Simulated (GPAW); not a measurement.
# GeSe (Pnma) in GPAW: a series of runs

Runs on GeSe. Level: PBEsol. Tasks: Wannier functions.

Program: GPAW 26.7.0. These are calculated values, not measurements. Logs are shortened: lines on timing, memory, paths and dates and some standing lists are left out, and cuts for length are marked. The log counts tension as positive stress, the text compression.

### 1 The structure

It takes space group Pnma (No. 62, orthorhombic). Conventional cell: a = 10.790 Å, b = 3.820 Å, c = 4.380 Å, α = 90.00°, β = 90.00°, γ = 90.00°. Se (site symmetry m) has 3 Ge at 2.54 to 2.58 Å as nearest neighbours. Ge (site symmetry m) is surrounded by 3 Se at 2.54 to 2.58 Å.

### 2 Wannier functions, PBEsol

run.py

```python
import json
import numpy as np
from ase.dft.bandgap import bandgap
from ase.dft.wannier import Wannier
from ase.io import read, write
from ase.units import GPa
from gpaw import GPAW, PW, setup_paths

setup_paths.insert(0, '.')

atoms = read('POSCAR')

calc = GPAW(mode=PW(600),
            xc='PBEsol',
            kpts={'size': (2, 5, 4), 'gamma': True},
            occupations={'name': 'fermi-dirac', 'width': 0.05},
            nbands=37,
            convergence={'density': 1e-05, 'energy': 1e-05},
            mixer={'backend': 'pulay', 'beta': 0.02, 'nmaxold': 8, 'weight': 100.0},
            random=True,
            maxiter=75,
            txt='gpaw.txt')
atoms.calc = calc
energy = atoms.get_potential_energy()
forces = atoms.get_forces()
stress = atoms.get_stress()
calc.write('gs.gpw')
write('result.traj', atoms)
print(f'Energy: {energy:.6f} eV')
print('Forces (eV/A):')
print(forces.round(4))
print('Stress (GPa):', (stress / GPa).round(3))
print('Fermi level:', round(calc.get_fermi_level(), 4), 'eV')
print(f'Gap: {bandgap(calc)[0]:.4f} eV, direct: {bandgap(calc, direct=True)[0]:.4f} eV')

nocc = int(round(calc.get_number_of_electrons() / 2))
full = calc.fixed_density(kpts={'size': (2, 4, 4), 'gamma': True}, symmetry='off', nbands=nocc + 6,
                          convergence={'bands': nocc}, txt='full.txt')
wan, values = None, []
for seed in range(6):  # several starts, since the search can end in a local maximum
    trial = Wannier(nwannier=nocc, calc=full, nbands=nocc, functional='std',
                    initialwannier='random' if seed == 0 else 'random', rng=np.random.RandomState(seed))
    trial.localize(tolerance=1e-6)
    values.append(trial.get_functional_value())
    print(f'start {seed}: functional {values[-1]:.5f}', flush=True)
    if values[-1] == max(values):
        wan = trial
wan.localize(step=0.1, tolerance=1e-8)
wan.translate_all_to_cell((0, 0, 0))
centres, spreads = wan.get_centers(), wan.get_spreads()
for x, s in zip(centres, spreads):
    d = np.linalg.norm(atoms.repeat(3).positions - atoms.cell.sum(0) - x, axis=1)
    print(x.round(4), f'spread {s:.4f} A^2, nearest {atoms[d.argmin() % len(atoms)].symbol} at {d.min():.3f} A')
onsite = wan.get_hopping((0, 0, 0)).diagonal().real
print('On-site energies:', onsite.round(4))
json.dump({'centres': centres.tolist(), 'spreads': spreads.tolist(), 'onsite': onsite.tolist(), 'values': values},
          open('wannier.json', 'w'))
```

POSCAR

```
GeSe
1.0
   10.7900000000      0.0000000000      0.0000000000
    0.0000000000      3.8200000000      0.0000000000
    0.0000000000      0.0000000000      4.3800000000
Se Ge
4 4
Direct
    0.1480000000      0.2500000000      0.5030000000
    0.6480000000      0.2500000000      0.9970000000
    0.3520000000      0.7500000000      0.0030000000
    0.8520000000      0.7500000000      0.4970000000
    0.8790000000      0.2500000000      0.1060000000
    0.3790000000      0.2500000000      0.3940000000
    0.6210000000      0.7500000000      0.6060000000
    0.1210000000      0.7500000000      0.8940000000
```

Potentials or basis: PAW data sets generated in the run's folder for this functional, pw.

The run is started by

```sh
$ gpaw-setup -f PBEsol Ge Se
$ OMP_NUM_THREADS=1 python run.py
```

gpaw.txt:

```text
__  _  _
 | _ |_)|_||  |
 |__||  | ||/\| - 26.7.0

Input parameters:
  mode=PW(ecut=600.0),
  convergence={'density': 1e-05, 'energy': 1e-05},
  kpts=MonkhorstPack(size=(2, 5, 4), gamma=True),
  maxiter=75,
  mixer=Pulay(name='pulay', nmaxold=8, beta=0.02, weight=100.0, sigma=0.015, g_ss=None),
  nbands=37,
  occupations=Occupations(name='fermi-dirac', width=0.05),
  random=True,
  xc=XC(name='PBEsol')
Initializing wave functions with random numbers
   .--------------------------.
  /|  Ge                      |
 * |               Se         |
 | |                      Se  |
 | | Se                       |
 | .--------Ge----------------.
 |/                      Ge  /
 *--------------------------*

Atoms  # Å, Bohr magnetons
|   | symbol |        x |        y |        z |    initial magnetic moments |
|---|--------|----------|----------|----------|-----------------------------|
| 0 |     Se | 1.596920 | 0.955000 | 2.203140 | ( 0.0000,  0.0000,  0.0000) |
| 1 |     Se | 6.991920 | 0.955000 | 4.366860 | ( 0.0000,  0.0000,  0.0000) |
| 2 |     Se | 3.798080 | 2.865000 | 0.013140 | ( 0.0000,  0.0000,  0.0000) |
| 3 |     Se | 9.193080 | 2.865000 | 2.176860 | ( 0.0000,  0.0000,  0.0000) |
| 4 |     Ge | 9.484410 | 0.955000 | 0.464280 | ( 0.0000,  0.0000,  0.0000) |
| 5 |     Ge | 4.089410 | 0.955000 | 1.725720 | ( 0.0000,  0.0000,  0.0000) |
| 6 |     Ge | 6.700590 | 2.865000 | 2.654280 | ( 0.0000,  0.0000,  0.0000) |
| 7 |     Ge | 1.305590 | 2.865000 | 3.915720 | ( 0.0000,  0.0000,  0.0000) |

Unit cell  # Å
| periodic |         x |        y |        z |   lengths |    angles |
|----------|-----------|----------|----------|-----------|-----------|
|      yes | 10.790000 | 0.000000 | 0.000000 | 10.790000 | 90.000000 |
|      yes |  0.000000 | 3.820000 | 0.000000 |  3.820000 | 90.000000 |
|      yes |  0.000000 | 0.000000 | 4.380000 |  4.380000 | 90.000000 |

Number of symmetries: 2
Symmetry operations  # r_c * U_cc + t_c -> r_c
|   | kind |            matrix            |
|---|------|------------------------------|
| 0 |  E   |  1, 0, 0,  0, 1, 0,  0, 0, 1 |
| 1 |  i   | -1, 0, 0,  0,-1, 0,  0, 0,-1 |

BZ-sampling:
  Number of BZ points: 40
  Number of IBZ points: 22

  Monkhorst-Pack size: [2, 5, 4]
  Monkhorst-Pack shift: [0.25, 0.0, 0.125]

K-points  # in reciprocal-cell coordinates
|     |                                coordinates |     weight |
|-----|--------------------------------------------|------------|
|   0 | (  0.00000000,   0.00000000,   0.00000000) | 0.02500000 |
|   1 | (  0.00000000,   0.00000000,   0.25000000) | 0.05000000 |
|   2 | (  0.00000000,   0.00000000,   0.50000000) | 0.02500000 |
|   3 | (  0.00000000,   0.20000000,  -0.25000000) | 0.05000000 |
|   4 | (  0.00000000,   0.20000000,   0.00000000) | 0.05000000 |
|   5 | (  0.00000000,   0.20000000,   0.25000000) | 0.05000000 |
|   6 | (  0.00000000,   0.20000000,   0.50000000) | 0.05000000 |
|   7 | (  0.00000000,   0.40000000,  -0.25000000) | 0.05000000 |
|   8 | (  0.00000000,   0.40000000,   0.00000000) | 0.05000000 |
|   9 | (  0.00000000,   0.40000000,   0.25000000) | 0.05000000 |
| ... |                                            |            |
|  21 | (  0.50000000,   0.40000000,   0.50000000) | 0.05000000 |

Plane wave coefficients: 6065
Cutoff: 600.0 eV

Spin-components: 1 (collinear spins)
Bands:           37
Projectors:      40
Spin-degeneracy: 2
Datatype:        complex128

Density:
  Valence electrons: 40.0
  Components: 1
  Grid points: [63 24 25]
  Charge: 0.0  # |e|

Potential:
  Grid points: [63 24 25]

species:
  Se:
    name:    Selenium
    Z:       34.0
    valence: 6
    core:    28
    charge:  0.0  # [|e|]
    compensation charges:
      type: gauss
      rc: 0.27  # [Å]
      lmax: 2
    cutoffs:
      filter: 1.77  # [Å]
      core: 2.67  # [Å]
    projectors
    | kind |    occ | energy [eV] | rcut [Å] |
    |------|--------|-------------|----------|
    |   4s |  2.000 |     -17.281 |    0.847 |
    |   4p |  4.000 |      -6.511 |    1.005 |
    |    s |        |       9.930 |    0.847 |
    |    p |        |      20.700 |    1.005 |
    |    d |        |       0.000 |    0.847 |

    Using partial waves for Se as LCAO basis

  Ge:
    name:    Germanium
    Z:       32.0
    valence: 4
    core:    28
    charge:  0.0  # [|e|]
    compensation charges:
      type: gauss
      rc: 0.32  # [Å]
      lmax: 2
    cutoffs:
      filter: 1.77  # [Å]
      core: 3.42  # [Å]
    projectors
    | kind |    occ | energy [eV] | rcut [Å] |
    |------|--------|-------------|----------|
    |   4s |  2.000 |     -11.738 |    1.005 |
    |   4p |  2.000 |      -3.898 |    1.005 |
    |    s |        |      15.473 |    1.005 |
    |    p |        |      23.314 |    1.005 |
    |    d |        |       0.000 |    1.005 |

    Using partial waves for Ge as LCAO basis

Reference energy: -492456.366173  # eV

eigensolver:
  PPCG
  Converge bands: occupied
  niter=2

density mixing:
  Pulay-Mixer
  Linear mixing parameters: 0.02
  Old densities: 8
  Fourier metric: weight=100.0, sigma=0.015

occupation numbers:
  Fermi-Dirac:
    width: 0.0500  # eV

poisson solver:
  ecut: 4800.0  # eV

xc functional:
  name: PBEsol with 2 nearest neighbor stencil

convergence criteria:
- Maximum integral of absolute [dens]ity change: 1e-05 electrons / valence electron
- Maximum [total energy] change in last 3 cyles: 1e-05 eV / valence electron
- Maximum integral of absolute [eigenst]ate change: 4e-08 eV^2 / valence electron
maximum number of iterations: 75

SCF iterations
|iter     | |      energy | eigst |  dens |
|---------|-|-------------|-------|-------|
|iter:   1| |  265.599732 | +3.26 |       |
|iter:   2| |  -23.331631 | +1.62 | -0.46 |
|iter:   3| |  -37.205120 | -0.03 | -1.18 |
|iter:   4| |  -37.377138 | -1.82 | -1.10 |
|iter:   5| |  -37.179018 | -3.05 | -1.10 |
|iter:   6| |  -37.214895 | -1.95 | -1.19 |
|iter:   7| |  -36.956466 | -2.41 | -1.32 |
|iter:   8| |  -37.041645 | -2.78 | -1.58 |
|iter:   9| |  -36.946863 | -2.67 | -1.54 |
|iter:  10| |  -36.944741 | -4.69 | -1.98 |
|iter:  11| |  -36.939479 | -4.37 | -2.08 |
|iter:  12| |  -36.938092 | -5.07 | -2.33 |
|iter:  13| |  -36.937576 | -4.99 | -2.52 |
|iter:  14| |  -36.937571 | -6.95 | -3.15 |
|iter:  15| |  -36.937607c| -6.17 | -3.15 |
|iter:  16| |  -36.937607c| -7.70c| -3.60 |
|iter:  17| |  -36.937613c| -6.95 | -3.61 |
|iter:  18| |  -36.937613c| -7.66c| -4.09 |
|iter:  19| |  -36.937613c| -8.21c| -4.28 |
|iter:  20| |  -36.937613c| -8.02c| -4.29 |
|iter:  21| |  -36.937613c| -8.75c| -4.76 |
|iter:  22| |  -36.937613c| -9.22c| -4.78 |
|iter:  23| |  -36.937613c| -9.71c| -4.90 |
|iter:  24| |  -36.937613c| -9.49c| -4.98 |
|iter:  25| |  -36.937613c| -9.86c| -5.04c|

Converged in 25 steps
Energy contributions relative to reference atoms: (reference = -492456.366173)

Energy contributions:
  Kinetic:          55.975606
  Coulomb:         -55.494010
  Zero:             -0.056034
  External:          0.000000
  Xc:              -37.363147
  Entropy:          -0.000055
  Spinorbit:         0.000000
  ----------------------------
  Free energy:     -36.937641
  Extrapolated:    -36.937613

dipole moment: (0.001504, 0.000532, 0.000610)  # |e|*Ang

Fermi level: 6.247
Eigenvalues  # (at kpt = [0.000, 0.000, 0.000])
| band index |      eig [eV] | occ [0-2] |
|------------|---------------|-----------|
|          0 |        -8.667 |     2.000 |
|        ... |               |           |
|         12 |         2.559 |     2.000 |
|         13 |         3.024 |     2.000 |
|         14 |         3.935 |     2.000 |
|         15 |         4.113 |     2.000 |
|         16 |         4.660 |     2.000 |
|         17 |         4.892 |     2.000 |
[... 8 lines left out ...]
|         26 |         9.460 |     0.000 |
|         27 |        10.247 |     0.000 |
|        ... |               |           |
|         36 |        13.600 |     0.000 |

Gap: 0.670 eV
Transition (v -> c):
  (s=0, k=0, n=19, [0.00, 0.00, 0.00]) -> (s=0, k=0, n=20, [0.00, 0.00, 0.00])
No difference between direct/indirect transitions

Forces  # eV/Ang
|        x |        y |        z |
|----------|----------|----------|
| -0.19637 | -0.00026 |  0.00381 |  # Se   0
| -0.19679 | -0.00019 | -0.00377 |  # Se   1
|  0.19679 |  0.00019 |  0.00377 |  # Se   2
|  0.19637 |  0.00026 | -0.00381 |  # Se   3
|  0.10814 | -0.00008 |  0.00396 |  # Ge   4
|  0.10820 | -0.00013 | -0.00374 |  # Ge   5
| -0.10820 |  0.00013 |  0.00374 |  # Ge   6
| -0.10814 |  0.00008 | -0.00396 |  # Ge   7

Stress tensor  # eV/Ang^3
|         x |         y |         z |
|-----------|-----------|-----------|
| -0.004266 |  0.000000 |  0.000001 |
|  0.000000 |  0.000025 | -0.000001 |
|  0.000001 | -0.000001 |  0.007260 |

# Writing to gs.gpw (mode='')
```

full.txt:

```text
Initializing wave functions with random numbers
convergence criteria:
- Maximum integral of absolute [eigenst]ate change: 4e-08 eV^2 / valence electron
maximum number of iterations: 75

SCF iterations
|iter     | |      energy | eigst |  dens |
|---------|-|-------------|-------|-------|
|iter:   1| |             | +3.14 |       |
|iter:   2| |             | +1.75 |       |
|iter:   3| |             | +0.43 |       |
|iter:   4| |             | -1.14 |       |
|iter:   5| |             | -2.53 |       |
|iter:   6| |             | -3.85 |       |
|iter:   7| |             | -5.08 |       |
|iter:   8| |             | -6.33 |       |
|iter:   9| |             | -7.56c|       |
SCF steps: 9
  __  _  _
 | _ |_)|_||  |
 |__||  | ||/\| - 26.7.0

Input parameters:
  mode=PW(ecut=600.0),
  convergence={'bands': 20},
  gpts=array([63, 24, 25]),
  kpts=MonkhorstPack(size=(2, 4, 4), gamma=True),
  maxiter=75,
  mixer=Pulay(name='pulay', nmaxold=8, beta=0.02, weight=100.0, sigma=0.015, g_ss=None),
  nbands=26,
  occupations=Occupations(name='fermi-dirac', width=0.05),
  random=True,
  symmetry=Symmetry(point_group=False, time_reversal=False),
  xc=XC(name='PBEsol')
```

Run time: 5 min. Hardware: 1 thread of Arm Neoverse V2, shared host; peak memory 0.5 GiB.

What came out:

| Property | Result |
| --- | --- |
| Free energy | -36.9376 eV |
| Pressure | -0.2 GPa |
| Largest force | 0.197 eV/Å |
| Band gap on the k mesh | 0.67 eV, direct |
| Total Wannier spread | 45.12 Å² over 20 functions |

Forces in eV/Å, atoms in the order of the input:
```
Se  -0.196  0.000  0.004
Se  -0.197  0.000 -0.004
Se   0.197  0.000  0.004
Se   0.196  0.000 -0.004
Ge   0.108  0.000  0.004
Ge   0.108  0.000 -0.004
Ge  -0.108  0.000  0.004
Ge  -0.108  0.000 -0.004
```

Stress tensor (GPa, compression positive):
```
 0.68  0.00  0.00
 0.00  0.00  0.00
 0.00  0.00 -1.16
```

Levels at points of the mesh, in eV from the valence-band top:
```tsv
k point	band 16	band 17	band 18	band 19	band 20	band 21	band 22	band 23	band 24	band 25
(0.00, 0.00, 0.00)	-1.80	-1.25	-1.02	-0.74	0.00	0.67	2.66	2.74	2.79	3.09
(0.00, 0.00, 0.50)	-1.32	-0.95	-0.95	-0.32	-0.32	1.38	1.38	2.15	2.15	2.16
(0.50, 0.00, 0.00)	-2.07	-1.57	-1.57	-0.31	-0.31	2.36	2.36	2.56	2.56	3.62
(0.50, 0.00, 0.50)	-1.84	-0.58	-0.58	-0.41	-0.41	1.43	1.43	2.10	2.10	2.24
```

Wannier centres (Å) and spreads (Å²):
```csv
function,x,y,z,spread
1,1.534,0.317,2.735,2.188
2,1.534,1.593,2.736,2.189
3,6.431,2.865,2.440,2.634
4,6.929,1.593,3.835,2.188
5,3.860,3.502,0.547,2.191
6,2.960,2.865,4.230,2.040
7,3.861,2.227,0.545,2.189
8,9.754,0.955,0.250,2.634
9,1.036,2.865,4.130,2.634
10,9.501,2.867,2.608,2.226
11,6.684,0.954,0.418,2.227
12,7.830,0.955,0.149,2.041
13,8.355,2.865,2.339,2.041
14,2.435,0.955,2.041,2.041
15,1.289,0.955,1.772,2.227
16,9.255,3.501,1.643,2.192
17,9.257,2.226,1.646,2.187
18,6.929,0.318,3.834,2.189
19,4.107,2.866,3.962,2.225
20,4.359,0.955,1.940,2.634
```

Caveat: an odd mesh through Γ misses points on the zone boundary, where band edges often lie.

### 3 Wannier functions, PBEsol

run.py: that of step 2 with these lines changed.

```diff
@@ -19,3 +19,2 @@
             mixer={'backend': 'pulay', 'beta': 0.02, 'nmaxold': 8, 'weight': 100.0},
-            random=True,
             maxiter=75,
```

POSCAR is that of step 2.

Potentials or basis: PAW data sets generated in the run's folder for this functional, pw.

The run is started by

```sh
$ gpaw-setup -f PBEsol Ge Se
$ OMP_NUM_THREADS=1 python run.py
```

gpaw.txt:

```text
__  _  _
 | _ |_)|_||  |
 |__||  | ||/\| - 26.7.0

Input parameters:
  mode=PW(ecut=600.0),
  convergence={'density': 1e-05, 'energy': 1e-05},
  kpts=MonkhorstPack(size=(2, 5, 4), gamma=True),
  maxiter=75,
  mixer=Pulay(name='pulay', nmaxold=8, beta=0.02, weight=100.0, sigma=0.015, g_ss=None),
  nbands=37,
  occupations=Occupations(name='fermi-dirac', width=0.05),
  xc=XC(name='PBEsol')

Diagonalizing LCAO Hamiltonian
Converting LCAO to pw mode
   .--------------------------.
  /|  Ge                      |
 * |               Se         |
 | |                      Se  |
 | | Se                       |
 | .--------Ge----------------.
 |/                      Ge  /
 *--------------------------*

Atoms  # Å, Bohr magnetons
|   | symbol |        x |        y |        z |    initial magnetic moments |
|---|--------|----------|----------|----------|-----------------------------|
| 0 |     Se | 1.596920 | 0.955000 | 2.203140 | ( 0.0000,  0.0000,  0.0000) |
| 1 |     Se | 6.991920 | 0.955000 | 4.366860 | ( 0.0000,  0.0000,  0.0000) |
[... 184 lines left out ...]

Fermi level: 6.247
Eigenvalues  # (at kpt = [0.000, 0.000, 0.000])
| band index |      eig [eV] | occ [0-2] |
|------------|---------------|-----------|
|          0 |        -8.667 |     2.000 |
|        ... |               |           |
|         12 |         2.559 |     2.000 |
|         13 |         3.024 |     2.000 |
|         14 |         3.935 |     2.000 |
|         15 |         4.113 |     2.000 |
|         16 |         4.660 |     2.000 |
|         17 |         4.892 |     2.000 |
[... 8 lines left out ...]
|         26 |         9.460 |     0.000 |
|         27 |        10.247 |     0.000 |
|        ... |               |           |
|         36 |        13.601 |     0.000 |

Gap: 0.670 eV
Transition (v -> c):
  (s=0, k=0, n=19, [0.00, 0.00, 0.00]) -> (s=0, k=0, n=20, [0.00, 0.00, 0.00])
No difference between direct/indirect transitions

Forces  # eV/Ang
|        x |        y |        z |
|----------|----------|----------|
| -0.19633 |  0.00000 |  0.00421 |  # Se   0
| -0.19626 |  0.00001 | -0.00416 |  # Se   1
|  0.19626 | -0.00001 |  0.00416 |  # Se   2
|  0.19633 | -0.00000 | -0.00421 |  # Se   3
|  0.10830 |  0.00000 |  0.00356 |  # Ge   4
|  0.10824 |  0.00000 | -0.00354 |  # Ge   5
| -0.10824 | -0.00000 |  0.00354 |  # Ge   6
| -0.10830 | -0.00000 | -0.00356 |  # Ge   7

Stress tensor  # eV/Ang^3
|         x |        y |        z |
|-----------|----------|----------|
| -0.004269 | 0.000000 | 0.000000 |
|  0.000000 | 0.000028 | 0.000000 |
|  0.000000 | 0.000000 | 0.007268 |

# Writing to gs.gpw (mode='')
```

full.txt:

```text
Diagonalizing LCAO Hamiltonian
Converting LCAO to pw mode
convergence criteria:
- Maximum integral of absolute [eigenst]ate change: 4e-08 eV^2 / valence electron
maximum number of iterations: 75

SCF iterations
|iter     | |      energy | eigst |  dens |
|---------|-|-------------|-------|-------|
|iter:   1| |             | -0.51 |       |
|iter:   2| |             | -2.41 |       |
|iter:   3| |             | -3.94 |       |
|iter:   4| |             | -5.09 |       |
|iter:   5| |             | -6.37 |       |
|iter:   6| |             | -7.47c|       |
SCF steps: 6
  __  _  _
 | _ |_)|_||  |
 |__||  | ||/\| - 26.7.0

Input parameters:
  mode=PW(ecut=600.0),
  convergence={'bands': 20},
  gpts=array([63, 24, 25]),
  kpts=MonkhorstPack(size=(2, 4, 4), gamma=True),
  maxiter=75,
  mixer=Pulay(name='pulay', nmaxold=8, beta=0.02, weight=100.0, sigma=0.015, g_ss=None),
  nbands=26,
  occupations=Occupations(name='fermi-dirac', width=0.05),
  symmetry=Symmetry(point_group=False, time_reversal=False),
  xc=XC(name='PBEsol')
```

Run time: 4.7 min. Hardware: 1 thread of AMD EPYC 7R43 (Zen 3), shared host; peak memory 0.5 GiB.

What came out:

```yaml
Free_energy: -36.9376 eV
Pressure: -0.2 GPa
Largest_force: 0.196 eV/Å
Band_gap_on_the_k_mesh: 0.67 eV, direct
Total_Wannier_spread: 45.12 Å² over 20 functions
```

Forces on the atoms (eV/Å):
```
Se  -0.196  0.000  0.004
Se  -0.196  0.000 -0.004
Se   0.196  0.000  0.004
Se   0.196  0.000 -0.004
Ge   0.108  0.000  0.004
Ge   0.108  0.000 -0.004
Ge  -0.108  0.000  0.004
Ge  -0.108  0.000 -0.004
```

Levels at points of the mesh, in eV from the valence-band top:
| k point | band 18 | band 19 | band 20 | band 21 | band 22 | band 23 |
| --- | --- | --- | --- | --- | --- | --- |
| (0.00, 0.00, 0.00) | -1.02 | -0.74 | 0.00 | 0.67 | 2.66 | 2.74 |
| (0.00, 0.00, 0.50) | -0.95 | -0.32 | -0.32 | 1.38 | 1.38 | 2.15 |
| (0.50, 0.00, 0.00) | -1.57 | -0.31 | -0.31 | 2.36 | 2.36 | 2.56 |
| (0.50, 0.00, 0.50) | -0.58 | -0.41 | -0.41 | 1.43 | 1.43 | 2.10 |

Wannier centres (Å) and spreads (Å²):
```tsv
function	x	y	z	spread
1	9.502	2.865	2.608	2.226
2	2.435	0.955	2.041	2.041
3	7.830	0.955	0.149	2.041
4	9.754	0.955	0.250	2.634
5	2.960	2.865	4.230	2.040
6	3.859	2.229	0.548	2.194
7	4.359	0.955	1.940	2.634
8	1.534	1.593	2.735	2.189
9	8.355	2.865	2.340	2.041
10	6.929	0.317	3.834	2.189
11	1.036	2.865	4.130	2.634
12	3.861	3.504	0.544	2.188
13	4.107	2.862	3.963	2.224
14	1.534	0.318	2.736	2.189
15	9.256	3.503	1.644	2.189
16	1.289	0.955	1.772	2.226
17	6.684	0.955	0.418	2.227
18	6.431	2.865	2.440	2.634
19	6.929	1.593	3.835	2.189
20	9.256	2.227	1.645	2.189
```

Caveat: an odd mesh through Γ misses points on the zone boundary, where band edges often lie.
